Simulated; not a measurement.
# Ta2C: element swaps in one structure, part 2 of 4

The structure type of Ta2C is kept and its elements are changed: Ta → Nb; Ta → Mo. Wanted are volume, gap and formation energy of each.

DFT r2SCAN, scalar-relativistic, plane waves, PAW.

### 5 Full relaxation (Nb2C)

The input, input.yaml:

```yaml
crystal:
  lattice:
    - [3.1300878327, 0.0, 0.0]
    - [-1.5650439164, 2.7107355792, 0.0]
    - [0.0, 0.0, 4.9771154368]
  atoms:
    - { symbol: Nb, position: [0.3333333333, 0.6666666667, 0.2519056401] }
    - { symbol: Nb, position: [0.6666666667, 0.3333333333, 0.7480943599] }
    - { symbol: C, position: [0.0, 0.0, 0.0] }
basis:
  ecutwfc: 500
kpoints:
  mp_grid: { grid: [18, 18, 8] }
hamiltonian:
  xc: r2scan
scf:
  occupations: { method: gaussian, width: 0.1 }
output:
  forces: true
  stress: true
  eigenvalues: true
relax:
  adjacent_minimum: "off"
  f_tol: 0.01
  max_steps: 60
  cell: { stress_tol: 0.1 }
```

On the command line:

```
$ dft run input.yaml --threads 1 --pin off --max-ram 2560MiB --backend cpu --events-out ev --progress --plain --runs-dir out
```

The log of the run:

```text
Warning: RAYON_NUM_THREADS=1 ignored (pool sized by the plan → 1); use --threads N
Engine: dft, aarch64-unknown-linux-gnu
Pseudopotentials: kind: paw
Pseudopotential: Nb, paw, valence charge 13, recommended cutoff 500 eV (meta_gga), Nb.paw
Pseudopotential: C, paw, valence charge 4, recommended cutoff 500 eV (meta_gga), C.paw
Functional definition: r2SCAN
  parameter k0 = 0.174
  parameter k1 = 0.065
  parameter a1 = 4.9479
  exchange = r2scan_x(k0 = k0, k1 = k1, a1 = a1)
  correlation = r2scan_c
Crystal: 3 atoms, lattice volume = 42.230 Å³
Basis set: ecut = 500 eV, 1087 PW (Γ), exchange–correlation on 96×96×160 points (64 copies of the dense FFT grid, shifted against one another)
Bands: 19, of which v1, the nominal top of the filled ones, is band 15 counted from 1 (14 counted from 0)
Symmetry: 12 space group operations
Space group: P-3m1 (ITA 164), of the structure as read, at distance tolerance 3.5e-5 Å
k-points: 266 of 2592
Non-local potential: Nb, projectors of the file, l = 0: 3, l = 1: 2, l = 2: 2, l = 3: 1
Non-local potential: C, projectors of the file, l = 0: 2, l = 1: 2, l = 2: 1
PAW form: soft (Blöchl's): semilocal exchange-correlation on the pseudo side does not see the compensation charge
PAW frozen core: Nb, regenerated for the run's functional (the file was generated under x = pbe(κ = 0.804, μ = 0.2195149727645171), c = pbe(β = 0.06672455060314922))
PAW frozen core: C, regenerated for the run's functional (the file was generated under x = pbe(κ = 0.804, μ = 0.2195149727645171), c = pbe(β = 0.06672455060314922))
PAW one-centre angular grid: Nb, 590 points (default); XC on 160 Gauss nodes
PAW one-centre angular grid: C, 302 points (default); XC on 239 of its mesh's 2573 points in the sphere
Initial density: superposition of atomic densities (neutral atoms: chi_scale 0, normalization atom), corrected by the library's trained network
Initial wavefunctions: pseudopotential atomic-orbital guess
Functional: x = r2scan, c = r2scan; τ floored in thin density (d = 2e-4 eV/Å³)
SCF iter   1: F=—  HF=-9380.663833 eV  |F-HF|=—  |Δ(HF+E_count)|=         —  Δρ=1.36e-2  dr2=8.43e-2  dr2_τ=1.69e-1  ethr=1.77e-3  ⟨swp⟩=5.1  Hψ=23212  notcnv=0
preconditioner: auto → Kerker (q_TF=auto, 2.577 Å⁻¹)  [metal: Δε(μ)=0.012 eV  Ē_g=6.692 eV  σ=0.100 eV  W_gap=0.07  n_scr=10 (ndim 8)  ℏωp=21.4 eV  f_vac=0.000  D(μ)=0.81/eV (n_scr^D=2)]
SCF iter   2: F=—  HF=-9380.672000 eV  |F-HF|=—  |Δ(HF+E_count)|=   8.17e-3  Δρ=7.21e-3  dr2=2.34e-2  dr2_τ=1.56e-3  ethr=2.81e-4  ⟨swp⟩=2.1  Hψ=10117  notcnv=0
SCF iter   3: F=—  HF=-9380.669392 eV  |F-HF|=—  |Δ(HF+E_count)|=   2.61e-3  Δρ=1.84e-3  dr2=2.73e-3  dr2_τ=9.71e-5  ethr=7.78e-5  ⟨swp⟩=2.6  Hψ=7896  notcnv=0
SCF iter   4: F=—  HF=-9380.669167 eV  |F-HF|=—  |Δ(HF+E_count)|=   2.25e-4  Δρ=4.17e-4  dr2=1.05e-4  dr2_τ=5.93e-6  ethr=9.09e-6  ⟨swp⟩=2.0  Hψ=6660  notcnv=0
SCF iter   5: F=—  HF=-9380.669164 eV  |F-HF|=—  |Δ(HF+E_count)|=   2.47e-6  Δρ=1.00e-4  dr2=9.45e-6  dr2_τ=6.58e-7  ethr=3.51e-7  ⟨swp⟩=2.0  Hψ=6924  notcnv=0
SCF iter   6: F=—  HF=-9380.669164 eV  |F-HF|=—  |Δ(HF+E_count)|=   5.72e-7  Δρ=2.84e-5  dr2=4.04e-7  dr2_τ=2.16e-8  ethr=3.15e-8  ⟨swp⟩=2.0  Hψ=6922  notcnv=0
SCF iter   7: F=-9380.669164 eV  HF=-9380.669164 eV  |F-HF|=3.70e-9  |Δ(HF+E_count)|=   1.17e-7  Δρ=6.53e-6  dr2=2.10e-8  dr2_τ=1.54e-9  ethr=3.33e-10  ⟨swp⟩=5.3  Hψ=21837  notcnv=0
SCF 1 converged in 7 iterations: F = -9380.669164 eV  dr2 = 2.10e-8
relax step   1: F+E_penalty+E_count = -9380.66916386 eV  Δ(F+E_penalty+E_count) = +0.000e0 eV  max|allowed force component| = 1.888e-1 eV/Å  Δτ_max = 0.0000 Å  P = +0.302 GPa  Ω = 42.230 Å³  (7 SCF iters, dr2 threshold 1.00e-7 eV, accepted)
Crystal: 3 atoms, lattice volume = 43.404 Å³
Basis set: ecut = 500 eV, 1099 PW (Γ), exchange–correlation on 96×96×160 points (64 copies of the dense FFT grid, shifted against one another)
Initial density: handed on by an earlier stage of this run
Initial wavefunctions: those handed on with the density
iter 1 solved again at ethr=6.11e-5 eV; its pass at ethr=3.10e-3 eV (dr2=1.83e-2 eV) is discarded
SCF iter   1: F=—  HF=-9380.454735 eV  |F-HF|=—  |Δ(HF+E_count)|=         —  Δρ=4.85e-3  dr2=1.82e-2  dr2_τ=3.04e-1  ethr=6.11e-5  ⟨swp⟩=1.0  Hψ=32499  notcnv=0
preconditioner: auto → Kerker (q_TF=auto, 2.565 Å⁻¹)  [metal: Δε(μ)=0.007 eV  Ē_g=6.557 eV  σ=0.100 eV  W_gap=0.04  n_scr=10 (ndim 8)  ℏωp=21.1 eV  f_vac=0.000  D(μ)=0.89/eV (n_scr^D=2)]
SCF iter   2: F=—  HF=-9380.635371 eV  |F-HF|=—  |Δ(HF+E_count)|=   1.81e-1  Δρ=3.40e-3  dr2=3.80e-3  dr2_τ=2.34e-4  ethr=6.05e-5  ⟨swp⟩=2.0  Hψ=10108  notcnv=0
SCF iter   3: F=—  HF=-9380.636427 eV  |F-HF|=—  |Δ(HF+E_count)|=   1.06e-3  Δρ=1.03e-3  dr2=8.00e-4  dr2_τ=6.49e-5  ethr=1.27e-5  ⟨swp⟩=2.3  Hψ=8035  notcnv=0
SCF iter   4: F=—  HF=-9380.636452 eV  |F-HF|=—  |Δ(HF+E_count)|=   2.50e-5  Δρ=4.00e-4  dr2=1.50e-4  dr2_τ=5.47e-6  ethr=2.67e-6  ⟨swp⟩=3.0  Hψ=8755  notcnv=0
SCF iter   5: F=—  HF=-9380.636431 eV  |F-HF|=—  |Δ(HF+E_count)|=   2.07e-5  Δρ=2.36e-4  dr2=2.96e-5  dr2_τ=1.70e-6  ethr=4.99e-7  ⟨swp⟩=2.1  Hψ=6053  notcnv=0
SCF iter   6: F=—  HF=-9380.636432 eV  |F-HF|=—  |Δ(HF+E_count)|=   9.43e-7  Δρ=7.89e-5  dr2=4.26e-6  dr2_τ=1.62e-7  ethr=9.88e-8  ⟨swp⟩=2.1  Hψ=5959  notcnv=0
SCF iter   7: F=—  HF=-9380.636433 eV  |F-HF|=—  |Δ(HF+E_count)|=   4.87e-7  Δρ=2.77e-5  dr2=4.52e-7  dr2_τ=2.15e-8  ethr=1.42e-8  ⟨swp⟩=2.0  Hψ=6887  notcnv=0
SCF iter   8: F=-9380.636433 eV  HF=-9380.636433 eV  |F-HF|=4.08e-9  |Δ(HF+E_count)|=   3.39e-8  Δρ=7.43e-6  dr2=2.48e-8  dr2_τ=1.08e-9  ethr=1.00e-9  ⟨swp⟩=4.7  Hψ=18893  notcnv=0
SCF 2 converged in 8 iterations: F = -9380.636433 eV  dr2 = 2.48e-8
relax step   2: F+E_penalty+E_count = -9380.63643257 eV  Δ(F+E_penalty+E_count) = +3.273e-2 eV  max|allowed force component| = 6.303e-1 eV/Å  Δτ_max = 0.0404 Å  P = -3.523 GPa  Ω = 43.404 Å³  energy of the carried Pulay correction = -6.511e-4 eV  (8 SCF iters, dr2 threshold 3.00e-7 eV, rejected (line search))
Crystal: 3 atoms, lattice volume = 42.357 Å³
iter 1 solved again at ethr=1.58e-5 eV; its pass at ethr=3.10e-3 eV (dr2=4.74e-3 eV) is discarded
SCF iter   1: F=—  HF=-9380.551716 eV  |F-HF|=—  |Δ(HF+E_count)|=         —  Δρ=3.56e-3  dr2=4.94e-3  dr2_τ=1.88e-1  ethr=1.58e-5  ⟨swp⟩=1.1  Hψ=31854  notcnv=0
preconditioner: auto → Kerker (q_TF=auto, 2.576 Å⁻¹)  [metal: Δε(μ)=0.014 eV  Ē_g=6.604 eV  σ=0.100 eV  W_gap=0.08  n_scr=10 (ndim 8)  ℏωp=21.3 eV  f_vac=0.000  D(μ)=0.86/eV (n_scr^D=2)]
SCF iter   2: F=—  HF=-9380.669986 eV  |F-HF|=—  |Δ(HF+E_count)|=   1.18e-1  Δρ=2.69e-3  dr2=2.74e-3  dr2_τ=1.21e-4  ethr=1.58e-5  ⟨swp⟩=2.0  Hψ=10108  notcnv=0
SCF iter   3: F=—  HF=-9380.670557 eV  |F-HF|=—  |Δ(HF+E_count)|=   5.72e-4  Δρ=6.53e-4  dr2=1.54e-4  dr2_τ=8.11e-5  ethr=9.15e-6  ⟨swp⟩=2.3  Hψ=8220  notcnv=0
SCF iter   4: F=—  HF=-9380.670665 eV  |F-HF|=—  |Δ(HF+E_count)|=   1.08e-4  Δρ=4.34e-4  dr2=4.09e-5  dr2_τ=7.51e-6  ethr=5.14e-7  ⟨swp⟩=2.9  Hψ=8790  notcnv=0
SCF iter   5: F=—  HF=-9380.670688 eV  |F-HF|=—  |Δ(HF+E_count)|=   2.26e-5  Δρ=1.60e-4  dr2=6.00e-6  dr2_τ=1.11e-6  ethr=1.36e-7  ⟨swp⟩=2.5  Hψ=7240  notcnv=0
SCF iter   6: F=—  HF=-9380.670694 eV  |F-HF|=—  |Δ(HF+E_count)|=   5.98e-6  Δρ=1.69e-5  dr2=1.55e-7  dr2_τ=1.50e-8  ethr=2.00e-8  ⟨swp⟩=2.2  Hψ=8443  notcnv=0
SCF iter   7: F=—  HF=-9380.670694 eV  |F-HF|=—  |Δ(HF+E_count)|=   3.87e-7  Δρ=6.28e-6  dr2=1.28e-8  dr2_τ=1.40e-9  ethr=5.17e-10  ⟨swp⟩=2.1  Hψ=7688  notcnv=0
SCF iter   8: F=—  HF=-9380.670694 eV  |F-HF|=—  |Δ(HF+E_count)|=   6.56e-9  Δρ=1.05e-6  dr2=4.66e-10  dr2_τ=8.73e-11  ethr=4.26e-11  ⟨swp⟩=2.9  Hψ=8971  notcnv=0
SCF iter   9: F=-9380.670694 eV  HF=-9380.670694 eV  |F-HF|=3.64e-12  |Δ(HF+E_count)|=  1.06e-10  Δρ=1.96e-7  dr2=1.30e-11  dr2_τ=1.23e-12  ethr=1.00e-12  ⟨swp⟩=4.7  Hψ=17752  notcnv=0
the search or the solves at the SCF's close seem to have found levels that the self-consistency loop had missed (the run counts 1). By its estimate they hold under 1e-12 electrons; where the run keeps them, the occupations were computed again with them
SCF 3 converged in 9 iterations: F = -9380.670694 eV  dr2 = 1.30e-11
relax step   3: F+E_penalty+E_count = -9380.67069363 eV  Δ(F+E_penalty+E_count) = -1.530e-3 eV  max|allowed force component| = 1.865e-2 eV/Å  Δτ_max = 0.0085 Å  P = +0.104 GPa  Ω = 42.357 Å³  energy of the carried Pulay correction = -7.138e-5 eV  (9 SCF iters, accepted)
Crystal: 3 atoms, lattice volume = 42.376 Å³
iter 1 solved again at ethr=6.66e-8 eV; its pass at ethr=3.10e-3 eV (dr2=2.00e-5 eV) is discarded
SCF iter   1: F=—  HF=-9380.670647 eV  |F-HF|=—  |Δ(HF+E_count)|=         —  Δρ=1.45e-4  dr2=1.63e-5  dr2_τ=8.08e-5  ethr=6.66e-8  ⟨swp⟩=2.7  Hψ=30443  notcnv=0
preconditioner: auto → Kerker (q_TF=auto, 2.576 Å⁻¹)  [metal: Δε(μ)=0.013 eV  Ē_g=6.608 eV  σ=0.100 eV  W_gap=0.07  n_scr=10 (ndim 8)  ℏωp=21.3 eV  f_vac=0.000  D(μ)=0.88/eV (n_scr^D=2)]
SCF iter   2: F=—  HF=-9380.670697 eV  |F-HF|=—  |Δ(HF+E_count)|=   4.94e-5  Δρ=8.43e-5  dr2=4.50e-6  dr2_τ=1.10e-7  ethr=5.42e-8  ⟨swp⟩=2.1  Hψ=8441  notcnv=0
SCF iter   3: F=—  HF=-9380.670696 eV  |F-HF|=—  |Δ(HF+E_count)|=   3.18e-7  Δρ=3.32e-5  dr2=5.07e-7  dr2_τ=6.28e-8  ethr=1.50e-8  ⟨swp⟩=2.0  Hψ=6894  notcnv=0
SCF iter   4: F=—  HF=-9380.670696 eV  |F-HF|=—  |Δ(HF+E_count)|=   9.93e-8  Δρ=9.19e-6  dr2=7.24e-8  dr2_τ=2.94e-9  ethr=1.69e-9  ⟨swp⟩=2.0  Hψ=6446  notcnv=0
SCF iter   5: F=-9380.670696 eV  HF=-9380.670696 eV  |F-HF|=4.71e-9  |Δ(HF+E_count)|=   6.46e-9  Δρ=4.06e-6  dr2=1.07e-8  dr2_τ=3.12e-10  ethr=1.06e-10  ⟨swp⟩=4.0  Hψ=16675  notcnv=0
SCF 4 converged in 5 iterations: F = -9380.670696 eV  dr2 = 1.07e-8
relax step   4: F+E_penalty+E_count = -9380.67069628 eV  Δ(F+E_penalty+E_count) = -2.649e-6 eV  max|allowed force component| = 2.608e-3 eV/Å  Δτ_max = 0.0006 Å  P = -0.053 GPa  Ω = 42.376 Å³  energy of the carried Pulay correction = -8.197e-5 eV  (5 SCF iters, dr2 threshold 3.17e-8 eV, accepted)
Initial wavefunctions: pseudopotential atomic-orbital guess (no wavefunctions were taken with the density)
iter 1 solved again at ethr=1.07e-7 eV; its pass at ethr=3.10e-3 eV (dr2=3.22e-5 eV) is discarded
SCF iter   1: F=—  HF=-9380.670773 eV  |F-HF|=—  |Δ(HF+E_count)|=         —  Δρ=1.78e-5  dr2=1.66e-8  dr2_τ=5.72e-8  ethr=1.07e-7  ⟨swp⟩=3.7  Hψ=36512  notcnv=0
preconditioner: auto → Kerker (q_TF=auto, 2.576 Å⁻¹)  [metal: Δε(μ)=0.013 eV  Ē_g=6.609 eV  σ=0.100 eV  W_gap=0.07  n_scr=10 (ndim 8)  ℏωp=21.3 eV  f_vac=0.000  D(μ)=0.88/eV (n_scr^D=2)]
SCF iter   2: F=—  HF=-9380.670774 eV  |F-HF|=—  |Δ(HF+E_count)|=   7.61e-7  Δρ=9.33e-6  dr2=7.09e-9  dr2_τ=8.28e-9  ethr=5.52e-11  ⟨swp⟩=2.4  Hψ=8363  notcnv=0
SCF iter   3: F=—  HF=-9380.670774 eV  |F-HF|=—  |Δ(HF+E_count)|=   1.19e-7  Δρ=9.77e-7  dr2=8.60e-10  dr2_τ=1.20e-10  ethr=2.36e-11  ⟨swp⟩=2.0  Hψ=6915  notcnv=0
SCF iter   4: F=-9380.670774 eV  HF=-9380.670774 eV  |F-HF|=1.46e-11  |Δ(HF+E_count)|=  8.24e-10  Δρ=3.75e-7  dr2=7.87e-11  dr2_τ=1.45e-11  ethr=1.00e-12  ⟨swp⟩=3.2  Hψ=20195  notcnv=0
SCF 5 converged in 4 iterations: F = -9380.670774 eV  dr2 = 7.87e-11
relax step   5: F+E_penalty+E_count = -9380.67077408 eV  Δ(F+E_penalty+E_count) = -7.780e-5 eV  max|allowed force component| = 2.643e-3 eV/Å  Δτ_max = 0.0000 Å  P = -0.053 GPa  Ω = 42.376 Å³  stress off target by 6.18e-2 GPa  SCF on the basis re-selected at this cell (its energy is not comparable with the rows above)  (4 SCF iters)
basis re-selected at this cell: Δ(F+E_penalty+E_count) = -7.780e-5 eV, ΔP = +0.000 GPa vs the last step (what re-selecting the basis moved, of the pressure what is left beyond the Pulay correction that the steps carried, after the strain that the cell walked since its last selection, with what the two solves' SCF thresholds leave and, on support functions, any second-order correction that the steps lacked; it is no measure of the basis error at this ecutwfc). This SCF's stress stands 6.18e-2 GPa from its target on what of the cell is left free (relax.cell.stress_tol is 1.00e-1 GPa) and its largest allowed force component is 2.64e-3 eV/Å (relax.f_tol is 1.00e-2 eV/Å): within both
SCF converged after 4 iterations
Free energy (F): -9380.670774 eV
Harris-Foulkes:  -9380.670774 eV  (|F-HF|=1.46e-11)
Internal energy: -9380.666361 eV  (E = F + TS)
E sigma→0 (E₀):  -9380.668568 eV
Entropy (-TS):   -0.004413 eV (-1.471 meV/atom)
Fermi energy:    17.062737 eV
--- Per-component energies (eV) ---
  E_band       = -159.269540
  E_kinetic    = 874.851349
  E_local      = -1507.229209  (includes V_loc(G=0)·N_el)
  E_nonlocal   = 260.765975
  E_hartree    = 469.658418
  E_xc         = -387.763947
  E_vxc        = -539.503399  (∫ρ·V_xc dr)
  E_paw        = -6279.316573  (= ΣΔE_a)
  E_vpaw       = -220.222315  (= ΣTr[D̂ρ^β])
  E_aug_tail   = 0.000010  (compensation charges beyond the density's cutoff)
  E_vtau       = 32.751119  (kinetic-family band-sum trace: ∫τ·v_τ [+ j·A + Jᵃ·Aᵃ] dr)
  E_ewald      = -2811.222749
  E_core_change = -0.409635  (= ΣΔE_core)
  E_smearing   = -0.004413  (= −TS)
  E_closure    = 0.000000  (closes the sum)
  Σ components = -9380.670774   (vs F -9380.670774, Δ=0.00e0)
--- Forces (eV/Å), atoms counted from 1 ---
  atom   1  Nb    -0.00000000     0.00000000    -0.00264336
  atom   2  Nb     0.00000000     0.00000000     0.00264336
  atom   3  C      0.00000000     0.00000000     0.00000000
  max |Σ_I F_I| component: 3.70e-17 eV/Å
--- Stress (GPa, compression-positive) ---
       -0.061771      -0.000000      -0.000000
        0.000000      -0.061771      -0.000000
       -0.000000      -0.000000      -0.035639
  P = ⅓ Tr σ = -0.0531 GPa (-0.531 kbar)
--- Band table (eV; the first three rows and the last of 266) ---
  k-point 0: bands = ["-39.7581", "-39.6064", "-15.5855", "-14.7723", "-14.7723", "-14.6526", "-14.6526", "-14.5702", "4.5614", "11.0097", "13.4656", "13.4656", "14.8221", "17.0186", "17.4442", "17.4442", "17.9636", "17.9636", "19.2141"]
  k-point 1: bands = ["-39.7524", "-39.6122", "-15.5497", "-14.7678", "-14.7678", "-14.6572", "-14.6572", "-14.6109", "4.6085", "10.9492", "13.4273", "13.4273", "14.8736", "16.8583", "17.3391", "17.3391", "18.0854", "18.0854", "19.4140"]
  k-point 2: bands = ["-39.7363", "-39.6288", "-15.4473", "-14.7550", "-14.7550", "-14.7251", "-14.6701", "-14.6701", "4.7260", "10.7965", "13.3410", "13.3410", "15.0330", "16.5024", "17.0903", "17.0903", "18.5127", "18.5127", "19.7933"]
  k-point 265: bands = ["-39.5899", "-39.5899", "-15.3628", "-15.3628", "-15.2486", "-15.1714", "-14.7367", "-14.7367", "5.7142", "11.8836", "11.8836", "13.1449", "15.6541", "16.1237", "16.1237", "18.1966", "19.2018", "19.2018", "21.7453"]
--- Relaxed structure (4 steps of the walk, 3 accepted, 1 SCFs on fresh bases) ---
  F+E_penalty+E_count = -9380.67077408 eV   max|allowed force component| = 2.643e-3 eV/Å   (the final SCF, on the basis selected at the relaxed cell)
  cell:  # Å, volume = 42.3761 Å³
    - [3.1339469998192913, 2.8903058968596466e-11, -2.308138943379013e-34]
    - [-1.5669734999346765, 2.71407771594308, 7.150790353165049e-34]
    - [-3.6701442833852714e-34, 1.1010432850155816e-33, 4.982035978831424]
  atoms:
    - { symbol: Nb, position: [0.33333333333333337, 0.6666666666666667, 0.250333657060652] }
    - { symbol: Nb, position: [0.6666666666666666, 0.33333333333333337, 0.7496663429393479] }
    - { symbol: C, position: [-1.3237095613047264e-35, 1.7268669663952433e-36, -1.2868893973670072e-85] }
```

It took 2.3 min on 1 thread of Arm Neoverse V1, shared host; peak memory 0.61 GiB.

Relaxation path:

| step | E - E(step 1) (eV/cell) | largest force component (eV/Å) | pressure (GPa) | volume (Å³) |
| --- | --- | --- | --- | --- |
| 1 | 0.0000 | 0.1888 | 0.30 | 42.23 |
| 2 | 0.0327 | 0.6303 | -3.52 | 43.40 |
| 3 | -0.0015 | 0.0186 | 0.10 | 42.36 |
| 4 | -0.0015 | 0.0026 | -0.05 | 42.38 |
| 5 | -0.0016 | 0.0026 | -0.05 | 42.38 |

Step 1 is the start. Step 5 repeats the geometry before it on a plane-wave basis chosen anew for that cell, so its energy need not be comparable with the rows above. Step 2 was tried and not accepted.

|  | before | after | change |
| --- | --- | --- | --- |
| a (Å) | 3.130 | 3.134 | +0.1 % |
| b (Å) | 3.130 | 3.134 | +0.1 % |
| c (Å) | 4.977 | 4.982 | +0.1 % |
| volume (Å³/atom) | 14.08 | 14.13 | +0.3 % |
| shortest distance (Å) | 2.199 | 2.198 | -0.1 % |
| space group (0.01 Å) | P-3m1 | P-3m1 | same |

Forces and stress were held to the start's 12 operations: a distortion of lower symmetry was not tested.

### 6 The substitution Ta → Mo

Mo2C starts from the relaxed positions of Ta2C, with all lengths scaled by 0.948, a guess from tabulated radii.

### 7 Quick check of gap, pressure and forces (Mo2C)

The input, input.yaml:

```yaml
crystal:
  lattice:
    - [2.9469197442, 0.0, 0.0]
    - [-1.4734598721, 2.5521073614, 0.0]
    - [0.0, 0.0, 4.6828901029]
  atoms:
    - { symbol: Mo, position: [0.3333333333, 0.6666666667, 0.2535635793] }
    - { symbol: Mo, position: [0.6666666667, 0.3333333333, 0.7464364207] }
    - { symbol: C, position: [0.0, 0.0, 0.0] }
basis:
  ecutwfc: 500
kpoints:
  mp_grid: { grid: [6, 6, 4] }
hamiltonian:
  xc: r2scan
scf:
  occupations: { method: gaussian, width: 0.1 }
output:
  forces: true
  stress: true
  eigenvalues: true
```

On the command line:

```
$ dft run input.yaml --threads 1 --pin off --max-ram 2560MiB --backend cpu --events-out ev --progress --plain --runs-dir out
```

The log of the run, cut to the lines that bear on the results:

```text
[...]
SCF converged after 7 iterations
Free energy (F): -10186.912500 eV
[...]
E sigma→0 (E₀):  -10186.910704 eV
Entropy (-TS):   -0.003593 eV (-1.198 meV/atom)
Fermi energy:    21.450353 eV
[...]
--- Forces (eV/Å), atoms counted from 1 ---
  atom   1  Mo     0.00000000     0.00000000     0.13852963
  atom   2  Mo    -0.00000000    -0.00000000    -0.13852963
  atom   3  C      0.00000000    -0.00000000     0.00000000
[...]
--- Stress (GPa, compression-positive) ---
       25.034991       0.000000      -0.000000
        0.000000      25.034991       0.000000
       -0.000000      -0.000000      11.041715
  P = ⅓ Tr σ = 20.3706 GPa (203.706 kbar)
--- Band table (eV; the first three rows and the last of 24) ---
  k-point 0: bands = ["-42.1962", "-41.9949", "-16.1574", "-15.1739", "-15.1739", "-15.0255", "-15.0255", "-14.9234", "7.1253", "13.3917", "16.0577", "16.0577", "18.3794", "19.5507", "19.9742", "19.9742", "20.5434", "20.5434", "21.9467", "21.9467"]
[...]
```

Wall time 3.3 s (1 thread of Arm Neoverse V1, shared host); peak memory 0.38 GiB.

Read-out: pressure 20.4 GPa, largest force 0.14 eV/Å, gap on this mesh none (metal). With stress or forces this large, a rough relaxation on a coarse mesh goes ahead of the careful one.

[end of part 2 of 4]
